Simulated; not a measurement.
The system is FeI2.

```
I Fe
1.0
     4.04000    0.00000    0.00000
    -2.02000    3.49874    0.00000
     0.00000    0.00000    6.75000
I Fe
2 1
Direct
  0.66667 0.33333 0.75000
  0.33333 0.66667 0.25000
  0.00000 0.00000 0.00000
```

Base run:

| Item | Value |
| --- | --- |
| Program | unnamed code |
| Functional | PBEsol |
| Potentials or basis | built-in PAW |
| Cutoff | 420 eV (not typed: the program's choice for these potentials) |
| k mesh | 6 × 6 × 4 |
| Occupations | fermi-dirac, width 0.05 eV |
| Spin | collinear spin, ferromagnetic start |
| Starting moments | [0.0, 0.0, 1.5] μB |
| Fixed moment | 1.5 μB |

Its results: pressure -7.3 GPa; site moments I -0.07; Fe +1.63 μB; largest force 1.404 eV/Å.

Task: The run is repeated on the same cell with these changes: fixed moment from 1.5 μB to 3.8 μB; moments at the start from [0.0, 0.0, 1.5] to [0.0, 0.0, 3.8]. What comes out?

Result: Pressure -4.0 GPa; site moments I +0.12; Fe +3.38 μB; largest force 0.786 eV/Å.

Caveats: the cell's inner coordinates are idealised or old, which leaves forces on the atoms; this functional lacks dispersion, which binds the layers, so the pressure and a relaxed spacing across them are unreliable; the total moment is fixed, so each spin has its own Fermi level; the PAW data sets come from PBE, with cores solved anew for the run's functional, which leaves a small shift of forces and pressure; the thresholds are loose for stress.

Time and hardware: of two timed runs behind this (PBEsol single point; inputs of 3 atoms), the shorter took 3.1 s of wall time and the longer 5.3 s, on 2 threads of Intel Xeon Platinum 8559C (Emerald Rapids). Launch command: `dft run input.yaml --threads 2 --pin off --max-ram 5632MiB --backend cpu --events-out ev --progress --plain --runs-dir out`. The hosts were shared, so the times are rough. The program was a development build.
